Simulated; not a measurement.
# Sr3V2O8: the band gap up the ladder of functionals

An exercise on one series of results from a longer session: the logs are not shown, and one member is left open.

The runs shown are made with an electronic-structure code. PAW datasets, plane waves. Spin-unpolarised throughout; all numbers are computed.

## The system as given

The cell was relaxed beforehand with r2SCAN.

Space group R-3m (No. 166), trigonal; conventional cell a = 5.609 Å, c = 20.119 Å, 14.06 Å³ an atom. Sr has 4 O at 2.41–2.60 Å; Sr has 6 O at 2.61 Å; V has 4 O at 1.69–1.71 Å; O has 1 V at 1.71 Å; O has 1 V at 1.69 Å and 1 Sr at 2.41 Å.

Structure file:

```xyz
13
Lattice="2.8045 1.6192 6.7064 -2.8045 1.6192 6.7064 0.0000 -3.2383 6.7064" Properties=species:S:1:pos:R:3 pbc="T T T"
Sr    0.0000    0.0000   16.0559
Sr    0.0000    0.0000    4.0633
Sr    0.0000    0.0000    0.0000
V     0.0000    0.0000   11.9497
V     0.0000    0.0000    8.1695
O     1.3958   -0.8059   11.3718
O    -1.3958   -0.8059   11.3718
O     0.0000    1.6117   11.3718
O    -1.3958    0.8059    8.7473
O     1.3958    0.8059    8.7473
O     0.0000    0.0000    6.4772
O     0.0000    0.0000   13.6419
O     0.0000   -1.6117    8.7473
```

The first run:

input.yaml

```yaml
crystal:
  lattice:
    - [2.8044648539, 1.6191585384, 6.706374128]
    - [-2.8044648539, 1.6191585384, 6.706374128]
    - [0.0, -3.2383170767, 6.706374128]
  atoms:
    - { symbol: Sr, position: [0.7980403933, 0.7980403933, 0.7980403933] }
    - { symbol: Sr, position: [0.2019596067, 0.2019596067, 0.2019596067] }
    - { symbol: Sr, position: [0.0, 0.0, 0.0] }
    - { symbol: V, position: [0.5939449539, 0.5939449539, 0.5939449539] }
    - { symbol: V, position: [0.4060550461, 0.4060550461, 0.4060550461] }
    - { symbol: O, position: [0.7311271921, 0.2334210491, 0.7311271921] }
    - { symbol: O, position: [0.2334210491, 0.7311271921, 0.7311271921] }
    - { symbol: O, position: [0.7311271921, 0.7311271921, 0.2334210491] }
    - { symbol: O, position: [0.2688728079, 0.7665789509, 0.2688728079] }
    - { symbol: O, position: [0.7665789509, 0.2688728079, 0.2688728079] }
    - { symbol: O, position: [0.3219421638, 0.3219421638, 0.3219421638] }
    - { symbol: O, position: [0.6780578362, 0.6780578362, 0.6780578362] }
    - { symbol: O, position: [0.2688728079, 0.2688728079, 0.7665789509] }
kpoints:
  mp_grid: { grid: [6, 6, 6] }
  band_path:
    path:
      - [[0.0, 0.0, 0.0], [0.5, 0.5, 0.5], [0.7944725156745, 0.2055274843255, 0.5]]
      - [[0.5, -0.2055274843255, 0.2055274843255], [0.5, 8.115739721193e-18, -5.169204146802e-17], [0.0, 0.0, 0.0], [0.3527637421627, -0.3527637421627, -2.962498559513e-17]]
      - [[0.6472362578373, -4.540734769804e-17, 0.3527637421627], [0.5, -9.603000928657e-17, 0.5], [0.0, 0.0, 0.0]]
    npoints: 10
hamiltonian:
  xc: pbe
scf:
  occupations: { method: fermi_dirac, width: 0.02 }
  n_extra_bands: 7
output:
  forces: true
  stress: true
  eigenvalues: true
```

Among the steps run: PBE band path; r2SCAN at the same geometry; HSE06; PBE+SOC at the same geometry; Single point with PBE0.

One of the session's tables, all rows but one given; the rest of the session is left out.

```
  level  gap (eV)
    PBE      3.70
 r2SCAN      4.10
  HSE06         ?
PBE+SOC      3.70
   PBE0      6.06
```

**Question.** Estimate the row for HSE06.

**Answer.** gap (eV): 5.29. In the column «gap (eV)» it lies between r2SCAN (4.10) and PBE0 (6.06).

Meshes: PBE 6×6×6, r2SCAN 6×6×6, HSE06 4×4×4, PBE+SOC 6×6×6, PBE0 4×4×4

What this shows: PBE+SOC gives the least gap, 3.70 eV, and PBE0 the largest, 6.06 eV. PBE reaches 70 % of the HSE06 value, and r2SCAN 78 %. PBE0 lies 0.77 eV above HSE06, which differs from it by screening the long-range exchange.

To keep in mind: Warnings in the runs' records: stress scf threshold loose, stress exchange threshold loose.

Cost: 5 timed runs behind this (inputs of 13 atoms) took 18 s to 2.1 min of wall time each (median 29 s), on one NVIDIA H100 GPU, with 2 threads of AMD EPYC 7R13 (Zen 3). Among them: r2SCAN single point, 18 s; PBE band structure, 29 s; HSE06 single point, 1.8 min; PBE0 single point, 2.1 min. The times give a sense of scale, and aren't a controlled comparison. The hosts were shared, and the program was a development build.
